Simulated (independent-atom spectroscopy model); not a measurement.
**Electron backscattering and penetration of KTiS₂**

Material: KTiS₂, density 2.961 g/cm³ (from a DFT-relaxed cell). Monte Carlo simulation with 6000 electron tracks, free-atom Dirac elastic cross sections and the Joy-Luo stopping power; no straggling, secondaries or channelling.

Beam tilt 30° from the normal.

```csv
beam (keV),backscatter coefficient,mean exit energy / beam energy,depth holding 99 % of tracks (nm),median deposition depth (nm),radius holding 90 % of exits (nm)
15,0.26,0.67,1700,570,1100
25,0.26,0.66,4200,1400,2700
50,0.26,0.66,14000,4600,8900
```

Run: 2.2 s of CPU time on 1 thread of Intel(R) Xeon(R) Processor @ 2.60GHz (shared host), peak memory 0.87 GiB.
